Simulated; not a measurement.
Molecular dynamics of ZrO2

The input (input.yaml):

```yaml
accuracy: low
crystal:
  lattice:
    - [5.065, 0.0, 0.0]
    - [0.0, 5.065, 0.0]
    - [0.0, 0.0, 5.065]
  atoms:
    - { symbol: Zr, position: [0.0, 0.0, 0.0] }
    - { symbol: O, position: [0.25, 0.25, 0.25] }
    - { symbol: O, position: [0.75, 0.75, 0.75] }
    - { symbol: Zr, position: [0.5, 0.5, 0.0] }
    - { symbol: O, position: [0.75, 0.75, 0.25] }
    - { symbol: O, position: [0.25, 0.25, 0.75] }
    - { symbol: Zr, position: [0.5, 0.0, 0.5] }
    - { symbol: O, position: [0.75, 0.25, 0.75] }
    - { symbol: O, position: [0.25, 0.75, 0.25] }
    - { symbol: Zr, position: [0.0, 0.5, 0.5] }
    - { symbol: O, position: [0.25, 0.75, 0.75] }
    - { symbol: O, position: [0.75, 0.25, 0.25] }
basis:
  ecutwfc: 420.0
kpoints:
  mp_grid: { grid: [2, 2, 2] }
hamiltonian:
  xc: lda
  pseudopotentials: { kind: paw, paw: { folder: soft_1 } }
scf:
  occupations: { method: fermi_dirac, width: 0.24 }
  lower_state_search: "off"
md:
  timestep: 0.75
  n_steps: 250
  ensemble: nvt_langevin
  temperature: 2800.0
  initial_velocities: maxwell_boltzmann
  seed: 876008
  friction: 0.02
```

Launched with:

```bash
$ dft run input.yaml --threads 1 --pin off --max-ram 3072MiB --backend cpu --events-out ev --progress --plain --runs-dir out
```

It starts from a structure without forces on its atoms.

Output, in part (step lines):

```
md step     0: t =     0.00 fs  T =  2566.7 K  F+E_penalty+E_count = -20773.94352117 eV  E_kin = 3.981208 eV  (10 SCF iters)
md step     1: t =     0.75 fs  T =  2883.3 K  F+E_penalty+E_count = -20773.93076390 eV  E_kin = 4.472339 eV  (7 SCF iters)
md step     2: t =     1.50 fs  T =  2865.0 K  F+E_penalty+E_count = -20773.89238664 eV  E_kin = 4.443931 eV  (7 SCF iters)
md step     3: t =     2.25 fs  T =  2806.0 K  F+E_penalty+E_count = -20773.82900122 eV  E_kin = 4.352403 eV  (7 SCF iters)
md step     4: t =     3.00 fs  T =  2677.9 K  F+E_penalty+E_count = -20773.74241885 eV  E_kin = 4.153811 eV  (7 SCF iters)
md step     5: t =     3.75 fs  T =  2675.6 K  F+E_penalty+E_count = -20773.63279006 eV  E_kin = 4.150220 eV  (5 SCF iters)
md step     6: t =     4.50 fs  T =  2731.2 K  F+E_penalty+E_count = -20773.50333866 eV  E_kin = 4.236460 eV  (5 SCF iters)
md step     7: t =     5.25 fs  T =  2510.4 K  F+E_penalty+E_count = -20773.36120945 eV  E_kin = 3.893928 eV  (5 SCF iters)
[... lines left out ...]
md step   249: t =   186.75 fs  T =  1806.5 K  F+E_penalty+E_count = -20770.16151768 eV  E_kin = 2.802104 eV  (6 SCF iters)
md step   250: t =   187.50 fs  T =  2007.5 K  F+E_penalty+E_count = -20770.01512965 eV  E_kin = 3.113803 eV  (7 SCF iters)
```

The steps, from the saved trajectory:

```
time (fs)  T (K)  potential energy less start (eV)
      0.0   2567                             0.000
      6.0   2714                             0.740
     12.0   1685                             2.297
     18.0   2115                             2.723
     24.0   2356                             2.719
     30.0   2835                             2.943
     36.0   2526                             2.955
     42.0   2632                             2.567
     48.0   1763                             3.081
     54.0   1539                             3.386
     60.0   1752                             3.108
     66.0   1956                             2.970
     72.0   1991                             2.811
     78.0   2221                             2.066
     84.0   2693                             1.414
     90.0   2656                             1.407
     96.0   1984                             2.171
    102.0   2397                             2.221
    108.0   2751                             2.021
    114.0   2320                             2.656
    120.0   2299                             3.188
    126.0   1775                             3.325
    132.0   2240                             3.145
    138.0   2033                             3.419
    144.0   2503                             3.582
    150.0   2436                             3.699
    156.0   2085                             3.692
    162.0   1884                             3.242
    168.0   2421                             2.416
    174.0   3220                             1.989
    180.0   2439                             2.373
    186.0   2076                             3.609
```

All steps were run. The mean temperature of the second half is 18 % below the set value. A run of 0.19 ps of so small a system gives no equilibrium averages. Limits of this set-up: coarse k mesh, PAW files made for another functional, low accuracy level.

Mean squared displacements from the first frame to the last, about the centre of mass: Zr 0.01 Å², O 0.16 Å².

Last frame:

```xyz
12
Lattice="5.0650 0.0000 0.0000 0.0000 5.0650 0.0000 0.0000 0.0000 5.0650" Properties=species:S:1:pos:R:3
Zr -0.009 -0.005 0.016
O 1.314 1.252 1.603
O 3.610 4.131 4.008
Zr 2.466 2.612 0.076
O 4.173 3.475 1.062
O 1.491 0.706 4.098
Zr 2.642 -0.002 2.731
O 3.763 1.510 3.748
O 1.280 3.451 1.491
Zr 0.052 2.460 2.646
O 1.048 3.547 4.109
O 3.954 1.167 1.369
```

Time of the run: 12 min on 1 thread of Arm Neoverse V1, on a shared host, peak memory 0.45 GiB.
